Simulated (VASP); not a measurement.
Zn3CdSe4:

```
CELL_PARAMETERS angstrom
5.78113 0.00000 0.00000
0.00000 5.78113 0.00000
0.00000 0.00000 5.78113
ATOMIC_POSITIONS crystal
Zn 0.00000 0.50000 0.50000
Zn 0.50000 0.50000 0.00000
Zn 0.50000 0.00000 0.50000
Cd 0.00000 0.00000 0.00000
Se 0.73850 0.73850 0.26150
Se 0.73850 0.26150 0.73850
Se 0.26150 0.73850 0.73850
Se 0.26150 0.26150 0.26150
```

The cell comes from a database or a generator and needn't be the stable form of this composition.

| Item | Value |
| --- | --- |
| Program | VASP 6.6.1 |
| Task | relaxation of cell and atoms |
| Functional | PBE |
| Potentials or basis | VASP PAW PBE potentials, release 64 (Zn, Cd, Se) |
| Cutoff | 600 eV |
| k mesh | 6 × 6 × 6 |
| Occupations | gaussian, width 0.02 eV |
| Spin | no spin polarisation |

At the start: pressure 2.2 GPa; volume 24.15 Å³/atom.

Question: Where does the relaxation end?

Answer: Over 6 steps the energy falls by 6.3 meV/atom and the volume is 25.08 Å³/atom (+3.8 %); space group P-43m (No. 215, to 0.05 Å).

Step by step:
```
step  energy change (eV)  largest force (eV/Å)  pressure (GPa)  volume (Å³)
   1              0.0000                0.0022            2.22       193.21
   2             -0.0475                0.0288           -0.50       202.71
   3             -0.0506                0.0238           -0.02       200.77
   4             -0.0506                0.0233            0.03       200.61
   5             -0.0507                0.0130            0.02       200.62
   6             -0.0507                0.0000            0.01       200.63
```

Final structure:
```xyz
8
Lattice="5.8542 0.0000 0.0000 0.0000 5.8542 0.0000 0.0000 0.0000 5.8542" Properties=species:S:1:pos:R:3 pbc="T T T"
Zn    0.0000    2.9271    2.9271
Zn    2.9271    2.9271    0.0000
Zn    2.9271    0.0000    2.9271
Cd    0.0000    0.0000    0.0000
Se    4.3248    4.3248    1.5294
Se    4.3248    1.5294    4.3248
Se    1.5294    4.3248    4.3248
Se    1.5294    1.5294    1.5294
```

The PBE cell relaxation behind this (8 atoms in its input) took 5.4 min of wall time on one MPI rank of Intel Xeon 6975P-C (Granite Rapids). Command: `mpirun -np 1 vasp_std > vasp.out`. The host was shared, so the time is rough.
